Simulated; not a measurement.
Single points with r2SCAN, PAW, spin-restricted, at the geometries given.

Question: Rank them by band gap on the k mesh, smallest first (a metal counts as zero).
A.
CuS (500 eV, 12×12×12 mesh on the cell that ran, as a rule the primitive one, fermi-dirac 0.1 eV)
```
S Cu
1.0
     0.00000    2.48870    2.48870
     2.48870    0.00000    2.48870
     2.48870    2.48870    0.00000
S Cu
1 1
Cartesian
  2.4887 2.4887 2.4887
  0.0000 0.0000 0.0000
```
B.
CaS (500 eV, 8×8×8 mesh on the cell that ran, as a rule the primitive one, fermi-dirac 0.1 eV)
Space group Fm-3m (No. 225). a = 5.698 Å, b = 5.698 Å, c = 5.698 Å, α = 90.00°, β = 90.00°, γ = 90.00°
```csv
atom,site,symmetry,x,y,z
Ca,4a,m-3m,0.0000,0.0000,0.0000
S,4b,m-3m,0.5000,0.0000,0.0000
```
C.
CaZn2P2 (500 eV, 7×7×4 mesh on the cell that ran, as a rule the primitive one, cold 0.0413 eV)
Space group P-3m1 (No. 164). a = 4.072 Å, b = 4.072 Å, c = 6.893 Å, α = 90.00°, β = 90.00°, γ = 120.00°
```json
{"atom": "Zn", "site": "2d", "symmetry": "3m.", "x": "0.6667", "y": "0.3333", "z": "0.6318"}
{"atom": "P", "site": "2d", "symmetry": "3m.", "x": "0.6667", "y": "0.3333", "z": "0.2606"}
{"atom": "Ca", "site": "1a", "symmetry": "-3m.", "x": "0.0000", "y": "0.0000", "z": "0.0000"}
```

Answer: A (metal), C (1.25 eV), B (2.80 eV).

Origins: CaZn2P2, a database entry at a rescaled volume; CuS, a known structure type with other elements, at an estimated volume; CaS, a known structure type with other elements, at an estimated volume. Caveats for one or more cells: many states at the Fermi level without spin polarisation, so a magnetic state may lie lower.

Time and hardware: 3 timed runs behind this (inputs of 2 to 5 atoms) took 11 to 61 s of wall time each, on one thread (processor not recorded). The program was a development build.
